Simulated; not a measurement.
## How fast does N move in WC?

Theory: DFT PBEsol, scalar-relativistic, plane waves, PAW. (420 eV cutoff, 4×5×5 k-mesh, shifted by half a step, Gaussian smearing of 0.10 eV, no spin polarisation)

Host crystal, relaxed:

```
W C
1.0
     2.89848    0.00000    0.00000
    -1.44924    2.51016    0.00000
     0.00000    0.00000    2.82776
W C
1 1
Cartesian
  0.0000 0.0000 0.0000
  1.4492 0.8367 1.4139
```

In a supercell of 16 host sites, interstitial N hops to an equivalent place, moving 2.83 Å. Climbing-image nudged elastic band at fixed cell; the order of the saddle wasn't checked, and the small cell leaves errors of about a tenth of an eV.

A cell with an odd number of electrons and no spin polarisation is a metal by construction and may be lower with spin. Spin-orbit coupling is left out, which matters for the bands and energies of heavy elements.

| image | path (Å) | E − E(0) (eV) |
| --- | --- | --- |
| 0 | 0.00 | 0.000 |
| 1 | 0.48 | 0.541 |
| 2 | 0.96 | 1.765 |
| 3 | 1.44 | 2.109 |
| 4 | 1.92 | 1.765 |
| 5 | 2.39 | 0.541 |
| 6 | 2.87 | 0.000 |

Question: What are the barriers forward and back, and what attempt frequency does the shape suggest?

Answer: Forward 2.11 eV, back 2.11 eV, the ends being level. For a sinusoidal profile E_b sin²(πx/l), with the N atom alone moving, ν = (1/l)√(E_b/2m) = 9.5×10¹² s⁻¹, within an order of magnitude of the customary 10¹³ s⁻¹; a true prefactor needs the vibrations at the minimum and at the saddle.

Question: With ν = 10¹³ s⁻¹, give the forward jump rate along this one path, the wait 1/k for that jump, the diffusivity D ≈ l²k and the distance √(Dt) covered in an hour at 300, 600 and 1000 K, taking the host as solid throughout.

Answer: k = ν exp(−E_b/k_BT):
```csv
T (K),k (1/s),wait (s),D (cm²/s),√(Dt) in 1 h (nm)
300,3.7×10⁻²³,2.7×10²²,3.0×10⁻³⁸,1.0×10⁻¹⁰
600,1.9×10⁻⁵,5.2×10⁴,1.5×10⁻²⁰,0.075
1000,235,4.2×10⁻³,1.9×10⁻¹³,260
```

D = l²k holds for six equivalent jumps in three dimensions (z l²k/6) and is a scale otherwise. Long-range transport needs a connected net of such jumps, and traps slow it. D is that of an interstitial already there. An error of 0.1 eV in the barrier changes k by a factor of 48 at 300 K and 3.2 at 1000 K.

Cost: 1 run of about 30 core-minutes, on Arm Neoverse V2 (shared hosts).